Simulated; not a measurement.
# Computed properties of CuSe2Cl (P2_1/c)

All numbers come from a PAW code. (Simulation; no magnetic order is allowed.)

The cell is CuSe2Cl (P2_1/c) from a database of computed structures; cell and atoms were relaxed with r2SCAN+rVV10. It is monoclinic, P2_1/c (No. 14); conventional cell a = 7.678 Å, b = 4.797 Å, c = 11.318 Å, β = 116.7°, 23.27 Å³ an atom. Cu is surrounded by 2 Cl at 2.29 Å and 2 Se at 2.35 Å; Se is surrounded by 2 Se at 2.30–2.53 Å and 1 Cu at 2.35 Å; Cl is surrounded by 2 Cu at 2.29 Å.

```
Cu Se Cl
1.0
     7.67698    0.00000   -0.09155
     0.00000    4.79655    0.00000
    -4.97027    0.00000   10.16861
Cu Se Cl
4 8 4
Direct
  0.82271 0.66528 0.75223
  0.17729 0.16528 0.74777
  0.17729 0.33472 0.24777
  0.82271 0.83472 0.25223
  0.70515 0.50004 0.35054
  0.29485 0.00004 0.14946
  0.29485 0.49996 0.64946
  0.70515 0.99996 0.85054
  0.42317 0.67239 0.34609
  0.57683 0.17239 0.15391
  0.57683 0.32761 0.65391
  0.42317 0.82761 0.84609
  0.09432 0.41675 0.88714
  0.90568 0.91675 0.61286
  0.90568 0.58325 0.11286
  0.09432 0.08325 0.38714
```

Band edges at fixed r2SCAN+rVV10 geometry:
```json
{"level": "PBE+SOC", "k mesh": "4×6×4", "gap (eV)": "0.61", "kind": "indirect", "edges": "(0.427, 0, 0.391) → Γ", "least direct gap (eV)": "0.75"}
{"level": "r2SCAN", "k mesh": "4×6×4", "gap (eV)": "0.71", "kind": "indirect", "edges": "(0.427, 0, 0.391) → Γ", "least direct gap (eV)": "0.84"}
{"level": "HSE06", "k mesh": "2×4×2", "gap (eV)": "1.54", "kind": "indirect", "edges": "(0.427, 0, 0.391) → Γ", "least direct gap (eV)": "1.65"}
{"level": "PBE0", "k mesh": "2×4×2", "gap (eV)": "2.23", "kind": "indirect", "edges": "(0.427, 0, 0.391) → Γ", "least direct gap (eV)": "2.34"}
```
PBE+SOC: smearing of 0.02 eV; the others have fixed occupations.
Wave cutoffs: 420 eV, 500 eV (r2SCAN).
Points off the special ones are mesh points or PBE's searched band edges, reused at the other levels. PBE's own run along the path (0.63 eV) came before the search for the edges and missed one, so it isn't listed.

HSE06 gives an indirect gap of 1.54 eV, from k = (0.427, 0, 0.391) to Γ; the least direct gap is 1.65 eV at Γ.

Among these functionals the gap stays indirect.

Only the levels marked +SOC include spin-orbit coupling.

Coordinates of k points refer to the reciprocal vectors of the primitive cell of the runs.

The meshes of the hybrids are coarse, so their gaps aren't converged to the digits shown.

Run times: 7 timed runs behind this (inputs of 16 atoms) took 7.4 s to 3.7 min of wall time each (median 31 s), on one NVIDIA H100 GPU, with 2 threads of AMD EPYC 7R13 (Zen 3). Among them: r2SCAN single point, 7.4 s; PBE band structure, 7.9 s; r2SCAN+rVV10 relaxation, 31 s; HSE06 single point, 1.9 min; PBE0 single point, 3.7 min. This isn't a like-for-like benchmark. The hosts were shared, and the program was a development build.
